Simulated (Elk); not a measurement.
# TiMo (Cmmm) in Elk: single point with PBE

Aim: the single point of TiMo with PBE.

All numbers are computed with Elk 11.2.3 (patched build); they aren't measurements. Logs are shortened: lines on timing, memory, paths and dates and some standing lists are left out, and cuts for length are marked.

## 1. Starting point

It takes space group Cmmm (No. 65, orthorhombic). The conventional cell has a = 3.187 Å, b = 4.721 Å, c = 4.251 Å, α = 90.00°, β = 90.00°, γ = 90.00°. Around Mo (site symmetry mmm) lie 4 Ti at 2.66 Å and 4 Mo at 2.85 Å. Around Ti (site symmetry mmm) lie 4 Mo at 2.66 Å and 4 Ti at 2.85 Å.

The cell comes from a database or a generator and needn't be the stable form of this composition.

## 2. Single point, PBE

File elk.in:

```
tasks
  0

xctype
  20

rgkmax
  8.0

gmaxvr
  14.0

lmaxapw
  10

lmaxo
  10

nrmtscf
  1.5

nempty
  8

epspot
  1e-06

epsengy
  1e-05

maxscl
  120

stype
  3

swidth
  0.001837466

tforce
  .true.

sppath
  './'

avec
  3.01141463987 -4.46055271498 0.00000000000
  3.01141463987 4.46055271498 0.00000000000
  0.00000000000 0.00000000000 8.03269947348

atoms
  2
  'Mo.in'
  1
  0.0000000000 0.0000000000 0.0000000000   0.000 0.000 0.000
  'Ti.in'
  1
  0.5000000000 0.5000000000 0.5000000000   0.000 0.000 0.000

ngridk
  10 10 6
```

File Mo.in:

```
 'Mo'                                       : spsymb
 'molybdenum'                               : spname
  -42.0000                                  : spzn
   174887.9214                              : spmass
  0.308607E-06    2.4400    48.6428    600    : rminsp, rmt, rmaxsp, nrmt
  15                                        : nstsp
   1   0   1   2.00000  T                   : nsp, lsp, ksp, occsp, spcore
   2   0   1   2.00000  T
   2   1   1   2.00000  T
   2   1   2   4.00000  T
   3   0   1   2.00000  T
   3   1   1   2.00000  T
   3   1   2   4.00000  T
   3   2   2   4.00000  T
   3   2   3   6.00000  T
   4   0   1   2.00000  F
   4   1   1   2.00000  F
   4   1   2   4.00000  F
   4   2   2   3.00000  F
   4   2   3   2.00000  F
   5   0   1   1.00000  F
   1                                        : apword
    0.1500   0  F                           : apwe0, apwdm, apwve
   0                                        : nlx
   6                                        : nlorb
   0   2                                    : lorbl, lorbord
    0.1500   0  F                           : lorbe0, lorbdm, lorbve
    0.1500   1  F
   1   2                                    : lorbl, lorbord
    0.1500   0  F                           : lorbe0, lorbdm, lorbve
    0.1500   1  F
   2   2                                    : lorbl, lorbord
    0.1500   0  F                           : lorbe0, lorbdm, lorbve
    0.1500   1  F
   0   2                                    : lorbl, lorbord
    0.1500   0  F                           : lorbe0, lorbdm, lorbve
   -2.3643   0  T
   1   2                                    : lorbl, lorbord
    0.1500   0  F                           : lorbe0, lorbdm, lorbve
   -1.3863   0  T
   2   2                                    : lorbl, lorbord
    0.1500   0  F                           : lorbe0, lorbdm, lorbve
   -0.1404   0  T
```

File Ti.in:

```
 'Ti'                                       : spsymb
 'titanium'                                 : spname
  -22.0000                                  : spzn
   87256.20317                              : spmass
  0.426401E-06    2.2600    49.1981    500    : rminsp, rmt, rmaxsp, nrmt
   9                                        : nstsp
   1   0   1   2.00000  T                   : nsp, lsp, ksp, occsp, spcore
   2   0   1   2.00000  T
   2   1   1   2.00000  T
   2   1   2   4.00000  T
   3   0   1   2.00000  F
   3   1   1   2.00000  F
   3   1   2   4.00000  F
   3   2   2   2.00000  F
   4   0   1   2.00000  F
   1                                        : apword
    0.1500   0  F                           : apwe0, apwdm, apwve
   0                                        : nlx
   5                                        : nlorb
   0   2                                    : lorbl, lorbord
    0.1500   0  F                           : lorbe0, lorbdm, lorbve
    0.1500   1  F
   1   2                                    : lorbl, lorbord
    0.1500   0  F                           : lorbe0, lorbdm, lorbve
    0.1500   1  F
   2   2                                    : lorbl, lorbord
    0.1500   0  F                           : lorbe0, lorbdm, lorbve
    0.1500   1  F
   0   2                                    : lorbl, lorbord
    0.1500   0  F                           : lorbe0, lorbdm, lorbve
   -2.2872   0  T
   1   2                                    : lorbl, lorbord
    0.1500   0  F                           : lorbe0, lorbdm, lorbve
   -1.4164   0  T
```

Potentials or basis: APW+lo.

Launch:

```console
OMP_NUM_THREADS=2 elk
```

INFO.OUT:

```text
┌─────────────────────────┐
│ Elk code version 11.2.3 │
└─────────────────────────┘

All units are atomic (Hartree, Bohr, etc.)

┌─────────────────────────────────────────────────┐
│ Ground-state run starting from atomic densities │
└─────────────────────────────────────────────────┘

Lattice vectors :
   3.011414640      -4.460552715       0.000000000
   3.011414640       4.460552715       0.000000000
   0.000000000       0.000000000       8.032699473

Reciprocal lattice vectors :
   1.043228193     -0.7043056891       0.000000000
   1.043228193      0.7043056891      -0.000000000
  -0.000000000       0.000000000      0.7822009684

Unit cell volume      :    215.7996561
Brillouin zone volume :    1.149446750

Muffin-tin inner radius fraction :   0.1000000000E-01

Nuclei treated as point charges

Species : 1 (Mo)
 parameters loaded from : Mo.in
 name : molybdenum
 nuclear charge    :   -42.00000000
 electronic charge :    42.00000000
 atomic mass :    174887.9214
 muffin-tin radius :    2.440000000
 number of radial points in muffin-tin :    897
 inner part over the whole radius :   0.9877020875E-02
 number on inner part of muffin-tin    :    643
 approximate nuclear radius :   0.8334154960E-04
 number of mesh points to nuclear radius :    331
 atomic positions (lattice), magnetic fields (Cartesian) :
  1 :   0.00000000  0.00000000  0.00000000    0.00000000  0.00000000  0.00000000

Species : 2 (Ti)
 parameters loaded from : Ti.in
 name : titanium
 nuclear charge    :   -22.00000000
 electronic charge :    22.00000000
 atomic mass :    87256.20317
 muffin-tin radius :    2.260000000
 number of radial points in muffin-tin :    749
 inner part over the whole radius :   0.9957523981E-02
 number on inner part of muffin-tin    :    532
 approximate nuclear radius :   0.6805665174E-04
 number of mesh points to nuclear radius :    259
 atomic positions (lattice), magnetic fields (Cartesian) :
  1 :   0.50000000  0.50000000  0.50000000    0.00000000  0.00000000  0.00000000

Total number of atoms per unit cell :    2
Total muffin-tin volume :    109.2015931
 ratio of muffin-tin to unit cell volume :   0.5060322849

Spin treatment :
 spin-unpolarised

Number of Bravais lattice symmetries :    8
Number of crystal symmetries         :    8
Crystal has inversion symmetry
Real symmetric eigensolver will be used

k-point grid :     10    10     6
k-point offset :    0.000000000       0.000000000       0.000000000
k-point set is reduced with full crystal symmetry group
Total number of k-points :      124

Muffin-tin radius times maximum |G+k| :    8.000000000
 using average radius
Maximum |G+k| for APW functions       :    3.404255319
Maximum (1/2)|G+k|²                   :    5.794477139
Maximum |G| for potential and density :    14.00000000
Constant for pseudocharge density :    9
 order of it for each species :   16  16
 order of it for pair densities of each species (exact exchange by exxq0 0: 20) :   14  12
Radial integration step length :    1

G-vector grid sizes :     24    24    36
Number of G-vectors :     9973

Maximum angular momentum used for
 APW functions            :   10
 outer part of muffin-tin :   10
 inner part of muffin-tin :    2

Total nuclear charge    :   -64.00000000
Total core charge       :    38.00000000
Total valence charge    :    26.00000000
Total excess charge     :    0.000000000
Total electronic charge :    64.00000000

Effective Wigner radius, rₛ :   0.9302379543

Number of empty states         :     16
Total number of valence states :     30
Total number of core states    :     38

Third-order local-orbitals added for an l without core states : T
Total number of local-orbitals :     36

Exchange-correlation functional :     20     0     0
 Perdew-Burke-Ernzerhof, Phys. Rev. Lett. 77, 3865 (1996)
 gradient requirement :    1
 generalised gradient approximation (GGA)

Smearing type :    3
[... 16 lines left out ...]

Energies :
 Fermi                       :     0.27020993467444
 sum of occupied eigenvalues :     -2905.4231622175
 electron kinetic            :      5054.7198829305
 core electron kinetic       :      4895.7910231474
 Coulomb                     :     -9792.8006560754
 Coulomb potential           :     -7752.8822347343
 nuclear-nuclear             :     -648.47627209458
 electron-nuclear            :     -10553.607967956
 Madelung                    :     -5916.3595387083
 xc potential                :     -207.26081041373
 exchange                    :     -162.59986346868
 correlation                 :     -3.1679255970241
 electron entropic           :    -0.96547386193137E-03
 total energy                :     -4903.8495276845

Density of states at Fermi energy :    89.72582922
 (states/Hartree/unit cell)

Estimated indirect band gap :   0.3420374652E-03
 from k-point 85 to k-point 35
Estimated direct band gap   :   0.4216297007E-02
 at k-point 76

Charges :
 core                        :    38.00000000
 valence                     :    26.00000000
 interstitial                :    4.143187511
 muffin-tins (core leakage)
  species : 1 (Mo)
   atom 1                    :    39.20687596     (  0.6907858463E-07)
  species : 2 (Ti)
   atom 1                    :    20.64993653     ( -0.7435852627E-06)
 total in muffin-tins        :    59.85681249
 total calculated charge     :    63.99999601
 total charge                :    64.00000000
 error                       :   0.3990470688E-05

┌─────────────────┐
│ Loop number : 2 │
└─────────────────┘

Energies :
 Fermi                       :     0.27157669418475
 sum of occupied eigenvalues :     -2905.4920962964
 electron kinetic            :      5054.8595470142
 core electron kinetic       :      4895.8029983502
 Coulomb                     :     -9792.9867182607
 Coulomb potential           :     -7752.4908028403
 nuclear-nuclear             :     -648.47627209458
 electron-nuclear            :     -10554.378835906
 Madelung                    :     -5916.7413168405
 xc potential                :     -207.86084047023
 exchange                    :     -162.60271889374
 correlation                 :     -3.1680621808441
 electron entropic           :    -0.95120501887218E-03
 total energy                :     -4903.8989035261

Density of states at Fermi energy :    88.43996122
 (states/Hartree/unit cell)

Estimated indirect band gap :   0.2917898931E-03
 from k-point 64 to k-point 85
Estimated direct band gap   :   0.1484176914E-02
 at k-point 108

Charges :
 core                        :    38.00000000
 valence                     :    26.00000000
 interstitial                :    4.138196491
 muffin-tins (core leakage)
  species : 1 (Mo)
   atom 1                    :    39.27301828     (  0.6538801500E-07)
  species : 2 (Ti)
   atom 1                    :    20.58878523     ( -0.7435837688E-06)
 total in muffin-tins        :    59.86180351
 total calculated charge     :    63.99999596
 total charge                :    64.00000000
 error                       :   0.4041480800E-05

RMS change in Kohn-Sham potential (target) :   0.2771342100     (  0.1000000000E-05)
Absolute change in total energy (target)   :   0.4937584162E-01 (  0.1000000000E-04)

[... 15 loops left out; their totals and residuals stand in TOTENERGY.OUT and RMSDVS.OUT ...]

┌──────────────────┐
│ Loop number : 18 │
└──────────────────┘

Energies :
 Fermi                       :     0.39828873164532
 sum of occupied eigenvalues :     -2901.0028053577
 electron kinetic            :      5060.3539359893
 core electron kinetic       :      4895.3894212261
 Coulomb                     :     -9797.6376912053
 Coulomb potential           :     -7745.1316005353
 nuclear-nuclear             :     -648.47627209458
 electron-nuclear            :     -10571.332950311
 Madelung                    :     -5925.0718909376
 xc potential                :     -216.22514081177
 exchange                    :     -162.96226308558
 correlation                 :     -3.1658928714538
 electron entropic           :    -0.66463709377901E-03
 total energy                :     -4903.4125758101

Density of states at Fermi energy :    59.31485495
 (states/Hartree/unit cell)

Estimated indirect band gap :   0.6725047962E-03
 from k-point 1 to k-point 115
Estimated direct band gap   :   0.5812342019E-02
 at k-point 84

Charges :
 core                        :    38.00000000
 valence                     :    26.00000000
 interstitial                :    3.745390765
 muffin-tins (core leakage)
  species : 1 (Mo)
   atom 1                    :    40.08927221     ( -0.1626342083E-07)
  species : 2 (Ti)
   atom 1                    :    20.16533702     ( -0.7436585623E-06)
 total in muffin-tins        :    60.25460923
 total calculated charge     :    63.99999650
 total charge                :    64.00000000
 error                       :   0.3496177307E-05

RMS change in Kohn-Sham potential (target) :   0.1662793548E-06 (  0.1000000000E-05)
Absolute change in total energy (target)   :   0.9564641914E-05 (  0.1000000000E-04)

Convergence targets achieved

┌──────────────────┐
│ Loop number : 19 │
└──────────────────┘

Energies :
 Fermi                       :     0.39828871815109
 sum of occupied eigenvalues :     -2901.0028053285
 electron kinetic            :      5060.3539349847
 core electron kinetic       :      4895.3894210975
 Coulomb                     :     -9797.6376906436
 Coulomb potential           :     -7745.1316023578
 nuclear-nuclear             :     -648.47627209458
 electron-nuclear            :     -10571.332947345
 Madelung                    :     -5925.0718894647
 xc potential                :     -216.22513795537
 exchange                    :     -162.96226307304
 correlation                 :     -3.1658928708561
 electron entropic           :    -0.66463718732496E-03
 total energy                :     -4903.4125762400

Density of states at Fermi energy :    59.31486245
 (states/Hartree/unit cell)

Estimated indirect band gap :   0.6725111919E-03
 from k-point 1 to k-point 115
Estimated direct band gap   :   0.5812338547E-02
 at k-point 84

Charges :
 core                        :    38.00000000
 valence                     :    26.00000000
 interstitial                :    3.745390782
 muffin-tins (core leakage)
  species : 1 (Mo)
   atom 1                    :    40.08927195     ( -0.1626208501E-07)
  species : 2 (Ti)
   atom 1                    :    20.16533726     ( -0.7436585747E-06)
 total in muffin-tins        :    60.25460922
 total calculated charge     :    63.99999650
 total charge                :    64.00000000
 error                       :   0.3496178493E-05

┌──────────────────────────────┐
│ Self-consistent loop stopped │
└──────────────────────────────┘

Wrote STATE.OUT

Warning : forces can be off the total's slope at a low rgkmax or by a GGA

Forces :
 species :    1 (Mo)
  atom :    1
   Hellmann-Feynman          :     0.00000000    0.00000000    0.00000000
   IBS                       :     0.00000000    0.00000000    0.00000000
   total force               :     0.00000000    0.00000000    0.00000000
   total magnitude           :     0.00000000
 species :    2 (Ti)
  atom :    1
   Hellmann-Feynman          :     0.00000000    0.00000000    0.00000000
   IBS                       :     0.00000000    0.00000000    0.00000000
   total force               :     0.00000000    0.00000000    0.00000000
   total magnitude           :     0.00000000
```

Run time: 65 s. Hardware: 2 threads of Arm Neoverse V2, shared host; peak memory 0.12 GiB.

What came out:

* Free energy: -133428.6535 eV
* Band gap on the k mesh: none (metal or under the smearing width)
* Density of states at the Fermi level: 2.18 states/eV per cell

Levels at points of the mesh, in eV from the Fermi level:
```tsv
k point	band 9	band 10	band 11	band 12	band 13	band 14	band 15	band 16	band 17	band 18
(0.00, 0.00, 0.00)	-6.29	-3.78	-1.71	-0.46	0.00	1.09	2.36	2.39	2.73	2.93
(0.50, 0.00, 0.00)	-3.21	-1.89	-1.78	-1.34	-0.25	0.12	1.69	2.43	3.09	3.30
(0.50, 0.50, 0.00)	-4.07	-3.53	-3.22	-1.84	0.99	3.25	3.68	3.70	4.31	4.60
(0.00, 0.00, 0.50)	-4.46	-3.78	-1.24	-0.36	0.36	0.88	1.24	1.54	2.12	2.16
(0.50, 0.00, 0.50)	-3.78	-3.69	-1.80	-1.18	1.55	2.04	2.66	2.69	3.19	3.22
(0.50, 0.50, 0.50)	-3.22	-2.75	-1.54	-1.13	0.08	1.13	1.28	1.97	4.01	4.26
```

## 3. For comparison

An earlier run on the cell as given: functional PBE; potentials or basis APW+lo converged; rgkmax 10; k mesh 10 × 10 × 6; occupations fermi-dirac, width 0.05 eV; no spin polarisation.

- Band gap on the k mesh: none (metal or under the smearing width)
- Density of states at the Fermi level: 2.18 states/eV per cell
